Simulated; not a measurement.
Sr: the effect of functional

Sr:

```
Sr
1.0
     0.00000    3.04235    3.04235
     3.04235    0.00000    3.04235
     3.04235    3.04235    0.00000
Sr
1
Direct
  0.00000 0.00000 0.00000
```

Alike in all runs:

```yaml
Program: an electronic-structure code
Task: band structure
Potentials_or_basis: all-electron LAPW, scalar-relativistic
Basis_error_allowed: 0.001 eV/atom
k_mesh: 8 × 8 × 8
Occupations: fermi-dirac, width 0.05 eV
Spin: no spin polarisation
```

Task: One run gave: pressure 0.1 GPa. Which functional did it use?
A. PBEsol
B. r2SCAN
C. LDA

Result: B.

```tsv
functional	cutoff	pressure (GPa)
PBEsol	69 eV (chosen from the basis error)	-0.9
LDA	70 eV (chosen from the basis error)	-1.6
r2SCAN	69 eV (chosen from the basis error)	0.1
```

Runs at the PBE level aren't shown here.

Cost: 3 timed runs behind this took 1.8 to 4.6 s of wall time each, on one thread of AMD EPYC 7R43 (Zen 3) or Intel Xeon Platinum 8488C (Sapphire Rapids). The hosts were shared, and the program was a development build.
